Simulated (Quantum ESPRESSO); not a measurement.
The system is CdO (Monteponite).

```
Cd O
1.0
     0.00000    2.34950    2.34950
     2.34950    0.00000    2.34950
     2.34950    2.34950    0.00000
Cd O
1 1
Cartesian
  0.0000 0.0000 0.0000
  2.3495 2.3495 2.3495
```

Program: Quantum ESPRESSO 7.5. Alike in all runs: task band structure; potentials or basis SG15 PBE 1.2; no spin polarisation; cell as given; cutoff (eV) 1197; smearing fermi-dirac 0.05 eV.

**Question.** Order these runs on this cell by their pressure, lowest first.
A. level EV93PW91; k mesh 10 × 10 × 10; SCF threshold 4e-10 Ry
B. level RPBE; k mesh 10 × 10 × 10; SCF threshold 4e-10 Ry
C. level LDA; k mesh 10 × 10 × 10; SCF threshold 4e-10 Ry; form of the LDA correlation PZ81
D. level PBE; k mesh 10 × 10 × 10; SCF threshold 4e-10 Ry
E. level SCAN; k mesh 8 × 8 × 8; symmetry off; SCF threshold 1e-08 Ry

**Answer.** C (-6.8 GPa), E (-0.8 GPa), D (6.0 GPa), B (11.3 GPa), A (28.9 GPa).

Caveats: the potentials were made for another functional, which shifts forces and pressure (some runs); the potentials were made for a functional far from this one (some runs); the pressure on the cell as given is tens of GPa (some runs).

Timing: 5 timed runs behind this (inputs of 2 atoms) needed 74 s to 6.9 min of wall time each (median 77 s), on 1 to 2 threads or MPI ranks of Arm Neoverse V1. The hosts were shared, so the times are rough.
